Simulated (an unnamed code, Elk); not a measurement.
**Density of states of Tc**

```
CELL_PARAMETERS angstrom
2.74000 0.00000 0.00000
-1.37000 2.37291 0.00000
0.00000 0.00000 4.39800
ATOMIC_POSITIONS crystal
Tc 0.33333 0.66667 0.25000
Tc 0.66667 0.33333 0.75000
```

The cell is COD entry 1541062, as deposited and not checked against the literature; nothing was relaxed.

Theory: Elk 11.2.3 with local patches, DFT, PBE, all-electron APW+lo, Dirac cores, scalar-relativistic bands.

Settings: a Γ-centred 14×14×8 k mesh, Fermi–Dirac smearing of 0.0272 eV, R·Kmax = 8 on the mean sphere radius, lmax = 10, no spin polarisation; the unnamed code's LAPW agrees with Elk's plain run of this crystal in finding no gap (where the two part, Elk's levels and gaps are left out).

States per eV and cell, averaged over 0.6 eV, from -7.3 to 5.9 eV, with energies (bin centres) from the Fermi level; empty bins are left out. The partial columns, the largest 4 alone, are parts inside the muffin-tin spheres by angular momentum, or the part between the spheres (interstitial), summed over atoms of an element.

```json
{"E (eV)": "-7.1", "total": "0.04", "Tc d": "0.00", "interstitial": "0.02", "Tc p": "0.00", "Tc s": "0.02"}
{"E (eV)": "-6.5", "total": "0.12", "Tc d": "0.00", "interstitial": "0.06", "Tc p": "0.00", "Tc s": "0.05"}
{"E (eV)": "-5.9", "total": "0.22", "Tc d": "0.02", "interstitial": "0.11", "Tc p": "0.01", "Tc s": "0.08"}
{"E (eV)": "-5.3", "total": "1.27", "Tc d": "0.57", "interstitial": "0.48", "Tc p": "0.03", "Tc s": "0.19"}
{"E (eV)": "-4.8", "total": "2.87", "Tc d": "1.55", "interstitial": "0.97", "Tc p": "0.08", "Tc s": "0.27"}
{"E (eV)": "-4.2", "total": "2.32", "Tc d": "1.35", "interstitial": "0.72", "Tc p": "0.08", "Tc s": "0.16"}
{"E (eV)": "-3.6", "total": "2.37", "Tc d": "1.49", "interstitial": "0.67", "Tc p": "0.11", "Tc s": "0.09"}
{"E (eV)": "-3.0", "total": "2.58", "Tc d": "1.70", "interstitial": "0.68", "Tc p": "0.13", "Tc s": "0.05"}
{"E (eV)": "-2.4", "total": "1.79", "Tc d": "1.20", "interstitial": "0.45", "Tc p": "0.09", "Tc s": "0.03"}
{"E (eV)": "-1.9", "total": "2.81", "Tc d": "2.02", "interstitial": "0.61", "Tc p": "0.12", "Tc s": "0.03"}
{"E (eV)": "-1.3", "total": "2.94", "Tc d": "2.16", "interstitial": "0.59", "Tc p": "0.13", "Tc s": "0.04"}
{"E (eV)": "-0.7", "total": "3.02", "Tc d": "2.21", "interstitial": "0.59", "Tc p": "0.16", "Tc s": "0.04"}
{"E (eV)": "-0.1", "total": "2.33", "Tc d": "1.72", "interstitial": "0.44", "Tc p": "0.13", "Tc s": "0.02"}
{"E (eV)": "0.5", "total": "1.67", "Tc d": "1.27", "interstitial": "0.28", "Tc p": "0.09", "Tc s": "0.01"}
{"E (eV)": "1.0", "total": "1.53", "Tc d": "1.24", "interstitial": "0.21", "Tc p": "0.06", "Tc s": "0.01"}
{"E (eV)": "1.6", "total": "1.56", "Tc d": "1.34", "interstitial": "0.16", "Tc p": "0.04", "Tc s": "0.01"}
{"E (eV)": "2.2", "total": "2.12", "Tc d": "1.89", "interstitial": "0.17", "Tc p": "0.03", "Tc s": "0.01"}
{"E (eV)": "2.8", "total": "3.23", "Tc d": "2.96", "interstitial": "0.20", "Tc p": "0.03", "Tc s": "0.02"}
{"E (eV)": "3.3", "total": "1.84", "Tc d": "1.65", "interstitial": "0.13", "Tc p": "0.03", "Tc s": "0.02"}
{"E (eV)": "3.9", "total": "0.60", "Tc d": "0.43", "interstitial": "0.09", "Tc p": "0.05", "Tc s": "0.02"}
{"E (eV)": "4.5", "total": "0.56", "Tc d": "0.36", "interstitial": "0.11", "Tc p": "0.06", "Tc s": "0.02"}
{"E (eV)": "5.1", "total": "0.55", "Tc d": "0.32", "interstitial": "0.12", "Tc p": "0.07", "Tc s": "0.03"}
{"E (eV)": "5.7", "total": "0.50", "Tc d": "0.27", "interstitial": "0.12", "Tc p": "0.08", "Tc s": "0.03"}
```

(1) Which of the resolved shells contributes most within 0.3 eV of the Fermi level?

(2) Where is the centre of the filled Tc d states between -15 eV and the top of the filled states?

## Answers

(1) Tc d, with 74 % of all states there; Tc p follows with 6 %.

(2) -2.44 eV from the Fermi level.

Wall times with 2 atoms in the input: unnamed code, 47 s on one thread of Arm Neoverse V2. The unnamed code was a development build.
